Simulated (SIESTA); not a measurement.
## BaTiO3 (Barioperovskite) under changes of volume

One of the cells (12.867 Å³/atom); the others are scaled copies at fixed shape and fractional positions:

```
CELL_PARAMETERS angstrom
3.98550 0.00000 0.00000
0.00000 2.83690 2.84515
0.00000 -2.83690 2.84515
ATOMIC_POSITIONS crystal
Ba 0.00000 0.00000 0.00000
Ti 0.50000 0.51240 0.51240
O 0.50000 0.99184 0.50524
O 0.50000 0.50524 0.99184
O 0.00000 0.48740 0.48740
```

```yaml
Program: SIESTA 5.4.2
Functional: LDA
Potentials_or_basis: PseudoDojo 0.4 standard (LDA files)
Basis: DZP (energy shift 0.003 Ry; two zetas on semicore shells; d shell added on Ba)
Grid_cutoff: 800 Ry
Energy_shift: 0.003 Ry
k_mesh: 5 × 5 × 5
Occupations: fermi-dirac, width 0.05 eV
Spin: no spin polarisation
```

| volume (Å³/atom) | energy over the lowest point (meV/atom) | pressure (GPa) | gap on the mesh (eV) | largest force (eV/Å) |
| --- | --- | --- | --- | --- |
| 12.095 | 4.91 | 5.3 | 1.95 | 0.267 |
| 12.353 | 0.00 | 0.9 | 1.94 | 0.233 |
| 12.610 | 1.71 | -3.0 | 1.90 | 0.245 |
| 12.867 | 9.29 | -6.4 | 1.85 | 0.286 |
| 13.125 | 22.12 | -9.5 | 1.81 | 0.346 |
| 13.382 | 39.66 | -12.2 | 1.77 | 0.407 |
| 13.639 | ? | ? | ? | ? |

**Question.** What does the run at 13.639 Å³/atom give?

**Answer.** Energy over the lowest point 61.34 meV/atom; pressure -14.7 GPa; gap on the mesh 1.73 eV; largest force 0.485 eV/Å.

Worked out: A Birch-Murnaghan fit of order 3 (a polynomial in V^(-2/3)) to the other rows has its minimum at 12.41 Å³/atom with B0 = V·E''(V) = 192 GPa and B' = 4.4 at fixed shape and positions, which overstates the stiffness. It gives 61.36 meV/atom at 13.639 Å³/atom, against the run's 61.34, and -dE/dV = -14.7 GPa, against -14.7. A parabola through the other rows of the gap, of slope -2.96 eV per unit of ln V there, extrapolates to 1.71 eV, against the run's 1.73.

Energies are extrapolated to zero smearing.

Caveats: this set's barium file shifts pressures by up to 1 GPa against other sets; spin-orbit coupling is left out, which moves the levels of the heavy elements; an odd mesh through Γ misses points on the zone boundary, where band edges often lie; the basis of atomic orbitals isn't converged, which shifts pressures, moduli and gaps.

Cost: 7 timed runs behind this (LDA single point; inputs of 5 atoms) took 4 to 5.5 min of wall time each (median 4.9 min), on one thread of Intel Xeon at 2.5 GHz (Skylake/Cascade Lake). Launch command of the longest: `siesta < BaTiO3.fdf > BaTiO3.out 2>&1`. The hosts were shared, so the times are rough.
